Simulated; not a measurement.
## How the vibrations of Sn change with volume

These are results of an electronic-structure code, DFT PBE, scalar-relativistic, plane waves, PAW, not measurements. Plane waves to 420 eV; Γ-centred k mesh 20×20×20; Fermi-Dirac smearing of 0.15 eV. No spin polarisation. Phonons by linear response, acoustic sum rule imposed.

Relaxed structure:
```yaml
crystal:
  lattice:
    - [-1.74178, 1.74178, 2.31068]
    - [1.74178, -1.74178, 2.31068]
    - [1.74178, 1.74178, -2.31068]
  atoms:
    - { symbol: Sn, position: [0.00000, 0.00000, 0.00000] }
```

In a metal, frequencies depend on the k mesh and the smearing, soft modes most. Some empty bands missed the eigensolver's threshold. Spin–orbit coupling is left out, which matters for heavy elements.

Cells at 0.98 and 1.02 times the equilibrium volume were relaxed in shape and atoms as far as symmetry leaves them free; γ = −d ln ν / d ln V, modes matched by rank. Linear response on a 2×2×2 q mesh; q in fractions of the reciprocal vectors.

(1) Give the frequencies (cm⁻¹) at the three volumes and the mode Grüneisen parameters.

(2) What pressures hold the two strained cells, and what bulk modulus follows?

## Answers

(1)
```tsv
q	0.98 V	V	1.02 V	γ	degeneracy
0.00 0.00 -0.50	≈0	10i	15i	–	1
0.00 0.00 -0.50	20	10	11i	–	1
0.00 0.00 -0.50	88	80	73	4.46	1
0.00 -0.50 0.00	22	23	24	-1.81	1
0.00 -0.50 0.00	36	33	31	3.82	1
0.00 -0.50 0.00	99	92	86	3.44	1
-0.50 -0.50 -0.50	49	37	29	13.29	2
-0.50 -0.50 -0.50	99	87	78	6.04	1
```

i marks imaginary modes: the cell is unstable against these displacements at V and 1.02 V, and γ isn't given for them.

(2) 0.94 GPa at 0.98 V and -0.87 GPa at 1.02 V, so B = −dP/d ln V ≈ 45 GPa.

This form isn't the element's structure at ambient conditions.

Wall times, where recorded: PBE cell relaxation, 42 s on one thread of Intel Xeon Platinum 8175M (Skylake/Cascade Lake); PBE fixed-volume relaxation (2 runs), 53 to 82 s each on one thread of Arm Neoverse V2; PBE phonon run (3 runs), 5.1 to 5.5 min each on one thread of Arm Neoverse V2. Launch command: `dft run input.yaml --threads 1 --pin off --max-ram 3072MiB --backend cpu --events-out ev --progress --plain --runs-dir out`. Each time covers all that its run computed. The hosts were shared with other jobs. The program was a development build.
